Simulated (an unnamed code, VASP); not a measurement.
## Cr: VASP beside the unnamed code

```
Cr
1.0
     0.00000    1.69280    1.84000
     1.69280    0.00000    1.84000
     1.69280    1.69280    0.00000
Cr
1
Direct
  0.00000 0.00000 0.00000
```

Change from the starting cell: strain -0.080 along x and y, +0.000 along z, atoms carried along.

Alike in both runs: task single point; functional PBE; k mesh 22 × 22 × 22; occupations gaussian, width 0.15 eV; no spin polarisation.

|  | VASP | unnamed code |
| --- | --- | --- |
| version | VASP 6.6.1 | unnamed code |
| potentials or method | VASP PAW PBE potentials, release 64 (Cr_pv) | scalar-relativistic, plane waves, PAW |
| plane-wave cutoff (eV) | 520 | 420 |
| valence electrons in the cell | 12 | 14 |

```csv
,VASP,unnamed code,unnamed code less VASP
gap on the k mesh at the Fermi level (eV),none,none,-
pressure (GPa),35.6,35.9,+0.35
largest component of the traceless stress (GPa),12.45,12.53,+0.081
```

A gap of «none» marks a metal or a gap that the smearing closes. With one functional, cell and mesh, what is left measures potentials, basis and numerics. The two sets of potentials don't hold the same shells in valence.

Caveats: so large a pressure means that the cell lies far from this level's equilibrium, or that cutoff or potentials fall short (VASP); the run has no spin polarisation. Spin polarisation is off, so any magnetic state and its effect on volume and gap are missing.
